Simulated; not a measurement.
Working through a charge-density difference against the sublattices of BaAl4, space group I4/mmm

Computed with the DFT code, driven from Python.

Notebook, run cell by cell (the value of a cell's last expression is shown):

```python
import dft
import numpy as np
```

```python
VECTORS = np.array([
    [-2.281644, 2.281644, 5.677541],
    [2.281644, -2.281644, 5.677541],
    [2.281644, 2.281644, -5.677541],
])
SITES = [
    ("Ba", (0.0, 0.0, 0.0)),
    ("Al", (0.25, 0.75, 0.5)),
    ("Al", (0.75, 0.25, 0.5)),
    ("Al", (0.38006, 0.38006, 0.0)),
    ("Al", (0.61994, 0.61994, 0.0)),
]
```

```python
def on_lattice(cell):
    crystal = dft.Crystal(lattice=dft.Lattice.of(cell))
    for symbol, position in SITES:
        crystal = crystal.atom(symbol, position)
    return crystal
```

```python
def solve(crystal):
    return (
        crystal.calculation()
        .functional("pbesol")
        .occupations("Fermi-Dirac", width=0.15)
        .basis(460, grid_basis="typed")
        .kpoints(7, 7, 7)
        .density()
        .run(threads=1)
    )
```

```python
whole = solve(on_lattice(VECTORS))
difference = whole.density().channels[0].density_e_per_ang3.copy()
binding = whole.report["free_energy_ev"]
for element in ["Ba", "Al"]:
    part = dft.Crystal(lattice=dft.Lattice.of(VECTORS))
    for symbol, position in SITES:
        if symbol == element:
            part = part.atom(symbol, position)
    alone = solve(part)
    difference -= alone.density().channels[0].density_e_per_ang3
    binding -= alone.report["free_energy_ev"]
    print(f"{element} sublattice: {alone.report['n_electrons']:g} electrons, {alone.report['n_iterations']} iterations")

voxel = abs(np.linalg.det(VECTORS)) / difference.size
print(f"energy of the crystal less its unpolarised sublattices: {binding / len(SITES):.4f} eV/atom")
print(f"net charge of the difference {difference.sum() * voxel:.5f} e, charge rearranged {0.5 * np.abs(difference).sum() * voxel:.3f} e")
print(f"extremes {difference.min():.4f} and {difference.max():.4f} e/A^3")
for (symbol, position) in SITES:
    index = tuple(int(round(p * n)) % n for p, n in zip(position, difference.shape))
    print(f"  change of the pseudo-density at the grid point nearest {symbol}: {difference[index]:+.4f} e/A^3")
profile = difference.mean(axis=(0, 1))
print("planar mean along the third vector:", np.round(profile[:: max(len(profile) // 12, 1)], 4))
```

    Ba sublattice: 10 electrons, 7 iterations
    Al sublattice: 12 electrons, 7 iterations
    energy of the crystal less its unpolarised sublattices: -0.8719 eV/atom
    net charge of the difference -0.00000 e, charge rearranged 0.429 e
    extremes -0.0260 and 0.0180 e/A^3
      change of the pseudo-density at the grid point nearest Ba: -0.0010 e/A^3
      change of the pseudo-density at the grid point nearest Al: -0.0110 e/A^3
      change of the pseudo-density at the grid point nearest Al: -0.0110 e/A^3
      change of the pseudo-density at the grid point nearest Al: -0.0169 e/A^3
      change of the pseudo-density at the grid point nearest Al: -0.0169 e/A^3
    planar mean along the third vector: [-0.0024 -0.0019 -0.0005  0.0007  0.0011  0.0012  0.0012  0.0012  0.0011
      0.0007 -0.0005 -0.0019]

Reading the output:
- For a metal this k-point mesh is coarse: on a finer one energies can move by several to tens of meV an atom and pressures by half a GPa or more, differences at one mesh by less.
- The fields are valence quantities on the plane-wave grid; their values near the nuclei depend on the potentials.
- This cell is a computed structure, which may not be the phase found in nature.
- Charge moved counts every rearrangement, bonding and polarisation too, and is no transfer between atoms; the bare sublattices are artificial references. Values near the nuclei depend on the potentials.
- Hardware and time: 10 s on 1 thread of Arm Neoverse V1, on a shared host, peak memory 0.47 GiB.
